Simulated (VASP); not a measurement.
Runs of VASP 6.6.1 on YTe. The structure is cubic, space group Fm-3m (No. 225). The conventional cell has a = 6.080 Å, b = 6.080 Å, c = 6.080 Å, α = 90.00°, β = 90.00°, γ = 90.00°. Te (site symmetry m-3m) has 6 Y at 3.04 Å as nearest neighbours. Around Y (site symmetry m-3m) lie 6 Te at 3.04 Å. 

```tsv
task	level	cell	k mesh	cutoff (eV)	grid for exact exchange (PRECFOCK)	exchange at q = 0	ions in elastic constants	mesh quality	gap on the mesh (eV)	pressure (GPa)	relaxed volume (Å³/atom)
relaxation of cell and atoms	r2SCAN+D4	relaxed	8 × 8 × 8	600	-	-	-	not flagged	none	0.0	(a)
relaxation of cell and atoms	r2SCANh	relaxed	4 × 4 × 4	600	Normal	truncated	-	coarse	none	0.0	29.11
relaxation of cell and atoms	r2SCAN	relaxed	8 × 8 × 8	600	-	-	-	not flagged	none	0.0	29.32
relaxation of the atoms	r2SCAN	atoms relaxed from: atoms moved at random, drawn with an rms of 0.02 Å	6 × 6 × 6	520	-	-	-	not flagged	none	3.1	-
relaxation of cell and atoms	revTPSS	relaxed	8 × 8 × 8	600	-	-	-	not flagged	none	0.0	28.82
```

Alike in all rows: potentials or basis VASP PAW PBE potentials, release 64 (Te, Y_sv); no spin polarisation; smearing gaussian 0.05 eV.

Fill in the values left out.

(a) 29.03.

Caveats: some runs use coarse meshes; the PAW data sets were made with another functional, which shifts forces and pressure a little; pairwise dispersion overbinds metals, which lowers pressure and volume (some runs).

A k mesh can miss the band edges, and the runs leave out spin-orbit coupling on Te, Y.

A gap of «none» marks a metal or a gap under the smearing width.

Wall times with 2 atoms in the input: r2SCAN cell relaxation, 2.4 min; revTPSS cell relaxation, 2.4 min; r2SCAN+D4 cell relaxation, 2.5 min; r2SCAN relaxation, 3.9 min; r2SCANh cell relaxation, 17 min. They ran on one MPI rank of Intel Xeon 6975P-C (Granite Rapids). Launch command: `mpirun -np 1 vasp_std > vasp.out`. Each time covers all that its run computed. The hosts were shared, so the times are rough.
